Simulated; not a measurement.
# Two states of LiNiPO₄

```xyz
14
Lattice="2.6827 4.0692 0.0000 2.6827 -4.0692 0.0000 0.0000 0.0000 -6.1325" Properties=species:S:1:pos:R:3 pbc="T T T"
Li    2.6827    1.4242   -4.5994
Li    2.6827   -1.4242   -1.5331
O     2.6827   -2.0671   -5.8627
O     2.6827    2.0671   -2.7964
O     2.6827    2.0671   -0.2698
O     2.6827   -2.0671   -3.3361
P     2.6827   -1.2175   -4.5994
P     2.6827    1.2175   -1.5331
O     3.9006   -0.2767   -4.5994
O     1.4647    0.2767   -1.5331
O     3.9006    0.2767   -1.5331
O     1.4647   -0.2767   -4.5994
Ni    0.0000    0.0000    0.0000
Ni    0.0000    0.0000   -3.0662
```

Method: PBE; PAW, plane waves to 420 eV, 4×4×3 (shifted by 0.5, 0.5, 0.5 steps) mesh, fermi-dirac occupations (width 0.1 eV), atoms fixed.

State A: Ni13 up, Ni14 up (collinear spin). State B: Ni13 up, Ni14 down (collinear spin).

Question: Which state is lower, and how do they differ?

Answer: State B is lower by 2.4 meV an atom at zero smearing.

```csv
state,free energy (meV/atom),largest moment in a small sphere (μB),net moment (μB/cell),gap on mesh (eV),pressure (GPa),largest force (eV/Å)
A,2.4,1.61,4.00,1.12,7.9,1.90
B,0.0,1.59,0.00,1.26,7.9,1.92
```

Origin: a database entry at a rescaled volume. Caveats: atoms or cell far from equilibrium; gaps of Fe, Co and Ni magnets come out low on these datasets; an odd or shifted mesh can miss the band edges, so this level's true gap may be smaller.

Of two timed runs behind this (inputs of 14 atoms), the shorter took 66 s of wall time and the longer 1.7 min, on 2 threads (processor not recorded). The program was a development build.
